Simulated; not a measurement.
# NbTe2: the cost of one run

Method: DFT r²SCAN+U (U_eff = 1 eV on Nb d), plane waves, PAW.

## Step 1: The starting structure

Symmetry: C2/m, No. 12, monoclinic system. Conventional cell: a = 14.736 Å, b = 3.642 Å, c = 9.375 Å, α = 90.00°, β = 110.41°, γ = 90.00°. Nb (site symmetry m) has 6 Te at 2.69 to 2.90 Å in its first shell of neighbours. Around Nb (site symmetry 2/m) lie 6 Te at 2.84 to 2.88 Å. Te (site symmetry m) is surrounded by 3 Nb at 2.83 to 2.90 Å. Te (site symmetry m) has 3 Nb at 2.76 to 2.88 Å in its first shell of neighbours. Te (site symmetry m) is surrounded by 3 Nb at 2.69 to 2.84 Å.

Structure file:

```
Nb Te
1.0
     7.36821   -1.82100    0.00000
     7.36821    1.82100    0.00000
    -3.27000    0.00000    8.78622
Nb Te
3 6
Direct
  0.63970 0.63970 0.29120
  0.36030 0.36030 0.70880
  0.00000 0.00000 0.00000
  0.29700 0.29700 0.37920
  0.70300 0.70300 0.62080
  0.99610 0.99610 0.69020
  0.00390 0.00390 0.30980
  0.64970 0.64970 0.00960
  0.35030 0.35030 0.99040
```

Magnetic order typed: ferromagnetic.

An earlier series on this cell reached its lowest free state from «natural orbitals of the symmetric run, filled by rank», perhaps among other starts (it ended with site moments under 0.05 μB).

## Step 2: Random orbitals: single harmonics, second filling

File input.yaml:

```yaml
crystal:
  lattice:
    - [7.36821421, -1.82099993, 0.0]
    - [7.36821421, 1.82099993, 0.0]
    - [-3.26999877, 0.0, 8.78621918]
  atoms:
    - { symbol: Nb, position: [0.6397, 0.6397, 0.2912], spin: 1.0 }
    - { symbol: Nb, position: [0.3603, 0.3603, 0.7088], spin: 1.0 }
    - { symbol: Nb, position: [0.0, 0.0, 0.0], spin: 1.0 }
    - { symbol: Te, position: [0.297, 0.297, 0.3792] }
    - { symbol: Te, position: [0.703, 0.703, 0.6208] }
    - { symbol: Te, position: [0.9961, 0.9961, 0.6902] }
    - { symbol: Te, position: [0.0039, 0.0039, 0.3098] }
    - { symbol: Te, position: [0.6497, 0.6497, 0.0096] }
    - { symbol: Te, position: [0.3503, 0.3503, 0.9904] }
basis:
  ecutwfc: 500
  ecutrho_ratio: 4
kpoints:
  mp_grid: { grid: [5, 5, 2] }
hamiltonian:
  xc: r2scan
  hubbard:
    sites:
      - { site: 0, l: d, u_eff: 1.0, starting_ns: [{ spin: up, occupation_matrix: s0up }, { spin: down, occupation_matrix: s0down }] }
      - { site: 1, l: d, u_eff: 1.0, starting_ns: [{ spin: up, occupation_matrix: s1up }, { spin: down, occupation_matrix: s1down }] }
      - { site: 2, l: d, u_eff: 1.0, starting_ns: [{ spin: up, occupation_matrix: s2up }, { spin: down, occupation_matrix: s2down }] }
    occupation_matrices:
      s0up:
        matrix:
          - [0.02, 0.0, 0.0, 0.0, 0.0]
          - [0.0, 0.02, 0.0, 0.0, 0.0]
          - [0.0, 0.0, 0.02, 0.0, 0.0]
          - [0.0, 0.0, 0.0, 0.97, 0.0]
          - [0.0, 0.0, 0.0, 0.0, 0.02]
      s0down:
        matrix:
          - [0.02, 0.0, 0.0, 0.0, 0.0]
          - [0.0, 0.02, 0.0, 0.0, 0.0]
          - [0.0, 0.0, 0.02, 0.0, 0.0]
          - [0.0, 0.0, 0.0, 0.02, 0.0]
          - [0.0, 0.0, 0.0, 0.0, 0.02]
      s1up:
        matrix:
          - [0.97, 0.0, 0.0, 0.0, 0.0]
          - [0.0, 0.02, 0.0, 0.0, 0.0]
          - [0.0, 0.0, 0.02, 0.0, 0.0]
          - [0.0, 0.0, 0.0, 0.02, 0.0]
          - [0.0, 0.0, 0.0, 0.0, 0.02]
      s1down:
        matrix:
          - [0.02, 0.0, 0.0, 0.0, 0.0]
          - [0.0, 0.02, 0.0, 0.0, 0.0]
          - [0.0, 0.0, 0.02, 0.0, 0.0]
          - [0.0, 0.0, 0.0, 0.02, 0.0]
          - [0.0, 0.0, 0.0, 0.0, 0.02]
      s2up:
        matrix:
          - [0.02, 0.0, 0.0, 0.0, 0.0]
          - [0.0, 0.02, 0.0, 0.0, 0.0]
          - [0.0, 0.0, 0.02, 0.0, 0.0]
          - [0.0, 0.0, 0.0, 0.02, 0.0]
          - [0.0, 0.0, 0.0, 0.0, 0.97]
      s2down:
        matrix:
          - [0.02, 0.0, 0.0, 0.0, 0.0]
          - [0.0, 0.02, 0.0, 0.0, 0.0]
          - [0.0, 0.0, 0.02, 0.0, 0.0]
          - [0.0, 0.0, 0.0, 0.02, 0.0]
          - [0.0, 0.0, 0.0, 0.0, 0.02]
    ns_hold: { iters: 5 }
scf:
  occupations: { method: gaussian, width: 0.05 }
  lower_state_search: "off"
  max_iter: 150
output:
  forces: true
  stress: true
  eigenvalues: true
  populations: true
  hubbard: { sites: [{ site: 0, l: d }, { site: 1, l: d }, { site: 2, l: d }] }
magnetization:
  spin_polarized: true
```

The typed matrices put 0.97 on the chosen orbitals and 0.02 on the others, and are held for 5 cycles.

Run with:

```console
dft run input.yaml --threads 8 --pin off --max-ram 12288MiB --backend cpu --events-out ev --progress --plain --runs-dir out
```

What time and memory should one allow on 8 threads of Arm Neoverse V1, shared host?

About 1.8 min, with a peak of 2.1 GiB.
